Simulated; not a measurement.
## Gd₂SO₂ (Ce2O2S-type structure)

**What was measured.** A measured cell of trigonal Gd2SO2 (space group P-3m1) at 293 K, from the Crystallography Open Database (2022, doi:10.1021/acs.chemmater.1c04105), has a, c = 3.853, 6.666 Å and 17.15 Å³/atom.

The computed numbers are results of PBE+U (U_eff = 6 eV on Gd 4f), scalar-relativistic (collinear spin) in a plane-wave PAW code at 420 eV, 6×6×4 k-mesh, Gaussian smearing of 0.05 eV. The datasets are the program's generated set soft_2.

```cif
data_structure
_symmetry_space_group_name_H-M 'P 1'
_symmetry_Int_Tables_number 1
_cell_length_a 3.8784
_cell_length_b 3.8784
_cell_length_c 6.7089
_cell_angle_alpha 90.000
_cell_angle_beta 90.000
_cell_angle_gamma 120.000
_cell_volume 87.40
loop_
_atom_site_label
_atom_site_type_symbol
_atom_site_fract_x
_atom_site_fract_y
_atom_site_fract_z
_atom_site_occupancy
Gd1 Gd 0.33333 0.66667 0.28121 1
Gd2 Gd 0.66667 0.33333 0.71879 1
O1 O 0.33333 0.66667 0.62945 1
O2 O 0.66667 0.33333 0.37055 1
S1 S 0.00000 0.00000 0.00000 1
```

The start was a prototype's sites filled with these elements; the Crystallography Open Database holds the compound in this structure.

Magnetic state: ferromagnetic, site spin moments Gd 6.86 μB.

The cell above was scaled in volume, and shape and atoms were relaxed at each volume within its symmetry. Energies are counted from the cell above.

Cell and atoms are those of this level's equilibrium.

```json
{"V (Å³/atom)": "16.52", "ΔE (meV/atom)": "20.5", "P (GPa)": "7.2", "gap on the mesh (eV)": "2.80", "largest moment (μB)": "6.84"}
{"V (Å³/atom)": "16.78", "ΔE (meV/atom)": "10.5", "P (GPa)": "5.0", "gap on the mesh (eV)": "2.78", "largest moment (μB)": "6.85"}
{"V (Å³/atom)": "17.13", "ΔE (meV/atom)": "2.5", "P (GPa)": "2.4", "gap on the mesh (eV)": "2.74", "largest moment (μB)": "6.86"}
{"V (Å³/atom)": "17.48", "ΔE (meV/atom)": "0.0", "P (GPa)": "0.0", "gap on the mesh (eV)": "2.70", "largest moment (μB)": "6.86"}
{"V (Å³/atom)": "17.83", "ΔE (meV/atom)": "2.3", "P (GPa)": "-2.1", "gap on the mesh (eV)": "2.66", "largest moment (μB)": "6.87"}
{"V (Å³/atom)": "18.18", "ΔE (meV/atom)": "9.1", "P (GPa)": "-4.0", "gap on the mesh (eV)": "2.62", "largest moment (μB)": "6.88"}
{"V (Å³/atom)": "18.70", "ΔE (meV/atom)": "26.4", "P (GPa)": "-6.5", "gap on the mesh (eV)": "2.55", "largest moment (μB)": "6.88"}
{"V (Å³/atom)": "19.23", "ΔE (meV/atom)": "51.3", "P (GPa)": "-8.6", "gap on the mesh (eV)": "2.48", "largest moment (μB)": "6.88"}
```

(1) What do the points give for the equilibrium volume, the bulk modulus and its pressure derivative (third-order Birch–Murnaghan)?

Answer:

(1) V0 = 17.48 Å³/atom, B0 = 112 GPa, B0′ = 4.4.

B0·V0 = 111.9 GPa × 17.48 Å³ = 12.21 eV/atom sets the scale: near the minimum ΔE ≈ ½ B0 V0 x², with x = V/V0 − 1, and a pressure of 1.1 GPa squeezes the volume by about 1 %. At the ends of the curve: x = −5.5 % predicts 18.5 meV/atom and the run gives 20.5; x = +10.0 % predicts 61.0 meV/atom and the run gives 51.3. The curve is steeper than the parabola on the compressed side and flatter on the expanded side: the bulk modulus rises with pressure.

**Against experiment.** PBE+U gives 3.878, 6.709 Å and 17.48 Å³/atom, +1.9 % in volume (+0.6 % in length) from the database's cell. PBE tends to overestimate volumes, and a Hubbard U, which takes the open shell out of the bonding, usually adds to that.

Spin–orbit coupling, which matters for such heavy elements, is left out. The run wasn't fully tested for a lower electronic state. Site moments are of spin, integrated over atomic spheres.

Timing: 8 of the runs behind this (inputs of 5 atoms) took 13 to 23 s of wall time each (median 19 s), on 4 threads of Arm Neoverse V2. Launch command: `dft run input.yaml --threads 4 --pin off --max-ram 8192MiB --backend cpu --events-out ev --progress --plain --runs-dir out`. The hosts were shared, so the times are rough. The program was a development build.
